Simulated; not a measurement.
Theory: DFT PBEsol, scalar-relativistic, plane waves, PAW.

Settings: cutoff 420 eV, Γ-centred mesh 18×18×18 on the computed 3-atom cell, Gaussian smearing of 0.10 eV; no spin polarisation.

```
CELL_PARAMETERS angstrom
-1.70554 1.70554 4.22369
1.70554 -1.70554 4.22369
1.70554 1.70554 -4.22369
ATOMIC_POSITIONS crystal
Sc 0.00000 0.00000 0.00000
Cu 0.66311 0.66311 0.00000
Cu 0.33689 0.33689 0.00000
```

Task: Is this geometry at equilibrium? Which atom feels the largest force?

Result: It isn't. Atom 2 (Cu) feels (0.00, 0.00, 0.30) eV/Å, 0.304 eV/Å in size, and symmetry-related atoms feel the same size.

Task: Give all forces and the stress.

Result:
```csv
atom,Fx,Fy,Fz
Sc1,0.000,0.000,0.000
Cu2,0.000,0.000,0.304
Cu3,0.000,0.000,-0.304
```
Stress (GPa, compression positive):
```
 -9.51   0.00   0.00
  0.00  -9.51   0.00
  0.00   0.00 -11.09
```

Time and hardware: the PBEsol single point behind this (3 atoms in its input) took 37 s (wall time) on one thread (processor not recorded). The program was a development build.
